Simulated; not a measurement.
LaOF (started from an entry of an open crystallographic database), relaxed with r2SCAN, was run in a plane-wave code under altered settings. All numbers are computed, without spin polarisation but where a row says otherwise.

```
CELL_PARAMETERS angstrom
4.07665 0.00000 0.00000
0.00000 4.07665 0.00000
0.00000 0.00000 5.82499
ATOMIC_POSITIONS crystal
La 0.00000 0.50000 0.71559
La 0.50000 0.00000 0.28441
O 0.00000 0.00000 0.50000
O 0.50000 0.50000 0.50000
F 0.00000 0.00000 0.00000
F 0.50000 0.50000 0.00000
```

The base run's other keys:
```yaml
kpoints:
  mp_grid: { grid: [4, 4, 2] }
hamiltonian:
  xc: hse06
scf:
  occupations: { method: fixed }
  n_extra_bands: 5
```

It takes 15 iterations with 1891 plane waves at 420 eV and 12 k points, and leaves a mean stress of -0.58 GPa. The gap over this mesh is 6.368 eV. It ran on 4 threads of Arm Neoverse N1, with other jobs on the host.

Outcomes, with energy and stress as changes against the base:
```
                                  setting            outcome  ΔF (meV/atom)  Δ mean stress (GPa)  gap on the mesh (eV)  iterations  wall time
 PBE hybrid, exx coeff 0.4, omega 0.1 1/Å          converged              –                 -1.3                 7.888          20       44 s
PBE hybrid, exx coeff 0.75, omega 0.3 1/Å          converged              –                 -3.7                 8.656          19       43 s
PBE hybrid, exx coeff -0.2, omega 0.3 1/Å            refused              –                    –                     –           –     0.04 s
           crystal.symmetry.detect: false  converged, warned            0.0                  0.0                 6.368          17    2.5 min
```
A dash marks a value that wasn't obtained or can't be compared. Stress is positive in compression. The base took 43 s. The base's mesh is coarse for a hybrid, so its own values aren't converged.

- PBE hybrid, exx coeff 0.4, omega 0.1 1/Å. That is 40 % exact exchange, screened with ω = 0.1 1/Å, against HSE06's 25 % screened at 0.208 1/Å. The mean stress moves by -1.3 GPa and the gap on the mesh by +1.520 eV (to 7.888). Totals of different functionals aren't comparable. The program warns that on this mesh the truncation of the exchange isn't bounded, so part of the change can be an error of the mesh.
- PBE hybrid, exx coeff 0.75, omega 0.3 1/Å. That is 75 % exact exchange, screened with ω = 0.3 1/Å, against HSE06's 25 % screened at 0.208 1/Å. The mean stress moves by -3.7 GPa and the gap on the mesh by +2.288 eV (to 8.656). Totals of different functionals aren't comparable.
- PBE hybrid, exx coeff -0.2, omega 0.3 1/Å. It is rejected at once. Error: invalid value for `hamiltonian.xc.exx.coeff`: must be finite and in (0, 1]; got -0.2
- crystal.symmetry.detect: false. It converges in 17 iterations against the base's 15, on 32 k points in place of 12. This key steers the way to the solution, not the solution: the results stay as they were. Warned: hybrid solves reversed points apart.

Within 1 meV an atom, 0.1 GPa and 0.005 eV of the base stay: crystal.symmetry.detect: false.

Spin-orbit coupling is left out.

The program warns that its thresholds are loose for a hybrid's stress.

The meshes of the hybrids are coarse, so their gaps aren't converged to the digits shown.
